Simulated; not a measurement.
AcBr3:

```
Ac Br
1.0
     8.07000    0.00000    0.00000
    -4.03500    6.98883    0.00000
     0.00000    0.00000    4.69000
Ac Br
2 6
Direct
  0.66667 0.33333 0.75000
  0.33333 0.66667 0.25000
  0.29200 0.91700 0.75000
  0.91700 0.62500 0.25000
  0.62500 0.70800 0.75000
  0.70800 0.08300 0.25000
  0.08300 0.37500 0.75000
  0.37500 0.29200 0.25000
```

- Program: an electronic-structure code
- Task: single point
- Functional: PBE
- Potentials or basis: built-in PAW earlier set
- Cutoff: 590 eV (not typed: the program's choice for these potentials)
- k mesh: 4 × 4 × 6
- Occupations: fermi-dirac, width 0.05 eV
- Spin: no spin polarisation

On this cell: pressure 0.7 GPa; largest force 0.201 eV/Å; band gap on the k mesh 3.98 eV, direct.

The same run follows on a disturbed copy (atoms moved at random, drawn with an rms of 0.05 Å):

```
Ac Br
1.0
     8.07000    0.00000    0.00000
    -4.03500    6.98883    0.00000
     0.00000    0.00000    4.69000
Ac Br
2 6
Direct
  0.66397 0.32996 0.74364
  0.32683 0.66702 0.25366
  0.29296 0.92090 0.74995
  0.92070 0.62851 0.24444
  0.62436 0.71282 0.75555
  0.70929 0.08259 0.25557
  0.08089 0.37895 0.74788
  0.37633 0.29167 0.25452
```

Task: What does the disturbed cell give?

Result: The energy moves by +3.6 meV/atom; pressure 0.7 GPa; largest force 0.329 eV/Å; band gap on the k mesh 3.96 eV, direct.

Forces in eV/Å, atoms in the order of the input:
```
Ac  -0.013  0.220  0.143
Ac   0.300  0.064 -0.048
Br   0.124 -0.143  0.034
Br  -0.166 -0.264  0.050
Br  -0.160 -0.284 -0.043
Br  -0.232  0.108 -0.104
Br   0.072  0.118  0.060
Br   0.074  0.180 -0.093
```

Stress tensor (GPa, compression positive):
```
 0.70  0.10 -0.03
 0.10  0.63  0.02
-0.03  0.02  0.86
```

Caveats: spin-orbit coupling is left out, which moves the levels of the heavy elements.

A k mesh can miss the band edges.

Run times: of two timed runs behind this (PBE single point; inputs of 8 atoms), the shorter needed 11 s of wall time and the longer 45 s, on 4 threads of Arm Neoverse V1. Launch command: `dft run input.yaml --threads 4 --pin off --max-ram 10240MiB --backend cpu --events-out ev --progress --plain --runs-dir out`. The hosts were shared, and the program was a development build.
